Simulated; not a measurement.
Space group R3m:H (No. 160). a = 6.239 Å, b = 6.239 Å, c = 7.953 Å, α = 90.00°, β = 90.00°, γ = 120.00°
| atom | site | symmetry | x | y | z |
| --- | --- | --- | --- | --- | --- |
| K | 3a | 3m | 0.3333 | 0.6667 | 0.1685 |
| I | 3a | 3m | 0.3333 | 0.6667 | 0.6729 |
| O | 9b | .m | 0.7032 | 0.8516 | 0.8984 |

Equation of state of this KIO₃ structure (not necessarily the ground state), with shape and atoms relaxed at each volume where symmetry leaves them free. Method: DFT r2SCAN, scalar-relativistic, plane waves, PAW.

Settings: cutoff 500 eV, Γ-centred mesh 6×6×6 on the computed 5-atom cell, Gaussian smearing of 0.02 eV; no spin polarisation.

```csv
V (Å³/atom),E − E(largest V) (meV/atom),P (GPa),gap on mesh (eV)
16.804,1.80,1.95,2.68
17.340,-2.81,0.87,2.82
17.876,-4.15,0.00,2.93
18.412,-3.00,-0.67,3.05
18.949,0.00,-1.14,3.14
```

Task: Fit a third-order Birch–Murnaghan equation to E(V).

Result: V0 = 17.87 Å³/atom, B0 = 25 GPa, B0' = 8.5.

Spin-orbit coupling is left out, which matters for the bands of heavy elements.

Cost: 5 runs of about 8.9 core-minutes in all, on Arm Neoverse V2 (shared hosts).